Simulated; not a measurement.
# TiAl: ideal shear of a crystal plane

Theory: DFT PBEsol, scalar-relativistic, plane waves, PAW. The runs took a 420 eV cutoff, a Γ-centred 21×21×5 mesh and Gaussian smearing (0.15 eV). No spin polarisation. Energies are free energies at this smearing, counted from the undisturbed cell; pressure is positive in compression.

Zero of the scan (relaxed at this level; it needn't be the usual structure):

```
Ti Al
1.0
    -2.79516    0.00000    0.00000
     0.00000   -2.79516    0.00000
     0.00000    0.00000   12.11622
Ti Al
3 3
Cartesian
  0.0000 0.0000 11.1063
  0.0000 0.0000 3.0289
  0.0000 0.0000 7.0676
  -1.3976 -1.3976 1.0095
  -1.3976 -1.3976 5.0482
  -1.3976 -1.3976 9.0870
```

The cut lies on the cell's a–b face, a (0 0 1) plane (indices in the standard cell, whose axes needn't be the Cartesian ones shown) of area 7.81 Å², between layers 2.02 Å apart. Vector c is tilted by f times 1·a − 1·b (length 3.953 Å) with the atoms' Cartesian places fixed: one unrelaxed fault a cell. The traction is dγ/du, the slope of γ against the slip u in Å. Some rows repeat others by symmetry and weren't run.

```
     f  γ (mJ/m²) traction (GPa)
0.0000          0             0.0
0.0833        297            18.2
0.1667       1211            37.3
0.2500       2720            53.1
0.3333       4561            55.5
0.4167       6130            36.0
0.5000       6747             0.0
0.5833       6130           -36.0
0.6667       4561           -55.5
0.7500       2720           -53.1
0.8333       1211           -37.3
0.9167        297           -18.2
```

Task: Read off the first barrier and the stress needed to climb it, and compare with Frenkel's sinusoid.

Result: The first sampled maximum lies at f = 0.500, a slip of 1.98 Å, with γ ≈ 6747 mJ/m², which stands in for the unstable fault energy γ_us, and the steepest sampled slope before it is 55.5 GPa. A sinusoid γ = γ_us sin²(πu/λ) with its maximum there has λ = 3.95 Å and a largest slope πγ_us/λ = 53.6 GPa (1 mJ/m² per Å = 0.01 GPa). The stand-in is too high: a rotation axis of order three or more passes through this point, so the curvature is the same in every direction of the plane and the point is a peak of the γ-surface, which slip goes round.

Task: Is there a metastable fault on this line?

Result: Apart from points where γ returns to about zero, no local minimum shows among the samples, so at this sampling the line offers no fault for a dislocation to split on; a fault can still lie off the line.

The cut is rigid; relaxing the faces lowers these energies and usually the stresses.

In a metal these slopes depend on the k mesh and the smearing.

Cost: 7 runs of about 7.1 core-minutes in all, on Intel Xeon 6975P-C (Granite Rapids) (shared hosts).